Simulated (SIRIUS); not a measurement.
Crystal: TiSi.

```
Ti Si
1.0
     1.81618   -2.11762    0.00000
     1.81618    2.11762    0.00000
     0.00000    0.00000    3.80393
Ti Si
1 1
Direct
  0.50000 0.50000 0.00000
  0.00000 0.00000 0.50000
```

The cell comes from a database or a generator and needn't be the stable form of this composition.

Program: SIRIUS 7.10.0. Alike in all runs: task single point; potentials or basis PseudoDojo 0.4.1 PBE standard (scalar relativistic); no spin polarisation; cell as given; k mesh 7 × 7 × 5; cutoff (eV) 1152; smearing fermi-dirac 0.05 eV.

Task: Order these runs on this cell by their pressure, lowest first.
A. level LDA
B. level PBE
C. level PBEsol
D. level revPBE
E. level GAM

Result: E (-17.0 GPa), A (-6.3 GPa), C (-4.0 GPa), B (-0.1 GPa), D (1.5 GPa).

Caveats: the potentials were made for another functional, which shifts forces and pressure (some runs).

Wall-clock times with 2 atoms in the input: PBE single point, 30 s; revPBE single point, 30 s; LDA single point, 30 s; GAM single point, 36 s. They ran on one thread of Arm Neoverse V2. This isn't a like-for-like benchmark. The hosts were shared, so the times are rough.
